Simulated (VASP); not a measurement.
# RbCl in VASP: the effect of functional

The system is RbCl.

```xyz
2
Lattice="3.9360 0.0000 0.0000 0.0000 3.9360 0.0000 0.0000 0.0000 3.9360" Properties=species:S:1:pos:R:3 pbc="T T T"
Rb    0.0000    0.0000    0.0000
Cl    1.9680    1.9680    1.9680
```

Measurements of this composition are mostly on another form, of space group No. 225.

Alike in all runs:

```yaml
Program: VASP 6.6.1
Task: band structure
Cutoff: 520 eV
k_mesh: 7 × 7 × 7
Occupations: fermi-dirac, width 0.05 eV
Spin: no spin polarisation
```

```csv
functional,potentials or basis,gap on the mesh (eV)
LDA,"VASP PAW LDA potentials, release 64 (Rb_sv, Cl)",4.56
PBE,"VASP PAW PBE potentials, release 64 (Rb_sv, Cl)",4.99
PBEsol,"VASP PAW PBE potentials, release 64 (Rb_sv, Cl)",?
RPBE,"VASP PAW PBE potentials, release 64 (Rb_sv, Cl)",5.32
revPBE,"VASP PAW PBE potentials, release 64 (Rb_sv, Cl)",5.25
BLYP,"VASP PAW PBE potentials, release 64 (Rb_sv, Cl)",5.05
AM05,"VASP PAW PBE potentials, release 64 (Rb_sv, Cl)",4.97
PW91,"VASP PAW PBE potentials, release 64 (Rb_sv, Cl)",5.00
r2SCAN,"VASP PAW PBE potentials, release 64 (Rb_sv, Cl)",5.77
SCAN,"VASP PAW PBE potentials, release 64 (Rb_sv, Cl)",5.74
TPSS,"VASP PAW PBE potentials, release 64 (Rb_sv, Cl)",5.37
```

Question: What does the run with functional PBEsol give?

Answer: gap on the mesh 4.79 eV.

Time and hardware: 11 timed runs behind this (inputs of 2 atoms) needed 37 s to 2.1 min of wall time each (median 39 s), on one MPI rank of Intel Xeon 6975P-C (Granite Rapids). Of these: LDA band structure, 37 s; PBEsol band structure, 39 s; BLYP band structure, 46 s; SCAN band structure, 2.1 min. Each time covers all that its run computed. The hosts were shared with other jobs, which can slow a run.
